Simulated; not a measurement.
A crystal relaxed with r2SCAN has space group Pnnm (No. 58) and a = 5.436 Å, b = 6.203 Å, c = 3.000 Å.

| atom | site | x | y | z |
| --- | --- | --- | --- | --- |
| Xx | 4g | 0.3291 | 0.8667 | 0.5000 |
| Ru | 2a | 0.5000 | 0.5000 | 0.5000 |

r2SCAN gives an indirect gap of 0.57 eV, from S–R (0.31 of the way from S) to Γ–Z (0.49 of the way from Γ); the least direct gap is 0.95 eV at k = (0, 1/4, 1/4). With PBE the valence top lies at S–R (0.30 of the way from S) and the conduction bottom at Γ–Z (0.50 of the way from Γ), 0.43 eV higher; the smallest vertical gap, at k = (0, 1/4, 1/4), is 0.79 eV. Meshes: r2SCAN 6×4×8, PBE 6×4×8. r2SCAN's ε∞ is 19.7, 23.1 and 16.5 along x, y and z.

Problem. Which element is Xx?
A. N
B. Bi
C. As
D. Sb

Solution. C. Xx is As: RuAs2 (Pnnm) from a database of computed structures. As is surrounded by 3 Ru at 2.46–2.48 Å and 1 As at 2.49 Å; Ru is surrounded by 6 As at 2.46–2.48 Å.

Calculated for a static, non-magnetic cell.

The runs are scalar-relativistic, without spin-orbit coupling.

Where an edge lies off the special points, it is a point of the mesh or the k point where a search put PBE's edge or least direct gap, reused for the other functionals, whose own edges may lie a little apart; PBE's own value is read along its path and can be a few hundredths of an eV high.

Coordinates of k points refer to the reciprocal vectors of the primitive cell of the runs.

Run times: 6 timed runs behind this (inputs of 6 atoms) took 8.2 s to 5 min of wall time each (median 21 s), on 2 threads of AMD EPYC 7R13 (Zen 3). Of these: PBE band structure, 15 s; r2SCAN single point, 17 s; PBE relaxation, 25 s; r2SCAN relaxation, 56 s. This isn't a like-for-like benchmark. The hosts were shared, so the times are rough. The program was a development build.
